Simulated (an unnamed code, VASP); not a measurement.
Given: the input of a run of the unnamed code on Nb2N.

Contents of input.yaml:

```yaml
crystal:
  lattice:
    - [3.1147469906, 0.0, 0.0]
    - [-1.5573734952, 2.6974500202, 0.0]
    - [0.0, 0.0, 4.7910539672]
  atoms:
    - { symbol: Nb, position: [0.3333333333, 0.6666666667, 0.74758] }
    - { symbol: Nb, position: [0.6666666667, 0.3333333333, 0.25242] }
    - { symbol: "N", position: [0.0, 0.0, 0.5] }
hamiltonian:
  xc: pbe
  pseudopotentials: { kind: paw }
kpoints:
  mp_grid: { grid: [10, 10, 6] }
scf:
  occupations: { method: fermi_dirac, width: 0.05 }
output:
  forces: true
  stress: true
  eigenvalues: true
```

Potentials or basis: unnamed-code PAW.

Command:

```console
$ dft run input.yaml --threads 2 --pin off --max-ram 5120MiB --backend cpu --events-out ev --progress --plain --runs-dir out
```

Question: Set up the same calculation for VASP 6.6.1. Potentials there: VASP PAW PBE potentials, release 64 (Nb_sv, N).

Answer: As run (the cutoff follows the program's own potentials):

The input INCAR:

```
  PREC = Accurate
  ENCUT = 520
  EDIFF = 1E-7
  ISMEAR = -1
  SIGMA = 0.05
  LREAL = False
  LASPH = True
  NELM = 80
  ALGO = Normal
  ISIF = 2
  LWAVE = False
  LCHARG = False
  GGA = PE
  NBANDS = 22
```

The input KPOINTS:

```
regular mesh
0
Gamma
  10 10 6
```

POSCAR

```
Nb2N
1.0
    3.1147469906      0.0000000000      0.0000000000
   -1.5573734952      2.6974500202      0.0000000000
    0.0000000000      0.0000000000      4.7910539672
Nb N
2 1
Direct
    0.3333333333      0.6666666667      0.7475800000
    0.6666666667      0.3333333333      0.2524200000
    0.0000000000      0.0000000000      0.5000000000
```

Potentials or basis: VASP PAW PBE potentials, release 64 (Nb_sv, N).

The run is started by

```sh
$ cat potpaw_PBE.64/Nb_sv/POTCAR potpaw_PBE.64/N/POTCAR > POTCAR
$ mpirun -np 1 vasp_std > vasp.out
```

Both were run:

|  | VASP | unnamed code | unnamed code less VASP |
| --- | --- | --- | --- |
| gap on the k mesh at the Fermi level (eV) | none | none | - |
| pressure (GPa) | 6.8 | 7.3 | +0.51 |
| largest component of the traceless stress (GPa) | 0.46 | 0.44 | -0.020 |
| rms of the force components (eV/Å) | 0.031 | 0.034 | +0.0033 |

Atom by atom the forces differ by 0.003 eV/Å (rms over components). A gap of «none» marks a metal or a gap that the smearing closes. The functional is the same, so the differences come from potentials, cutoffs and numerics.

How long it took:

- unnamed code: 1.5 s of wall time on 2 threads of an Intel Xeon at 2.7 GHz, started by `dft run input.yaml --threads 2 --pin off --max-ram 5120MiB --backend cpu --events-out ev --progress --plain --runs-dir out`.

Each time is that of a single run on a shared host, so it is rough. A run may also have computed things that aren't shown. The unnamed code was a development build. These times show the scale of the cost.
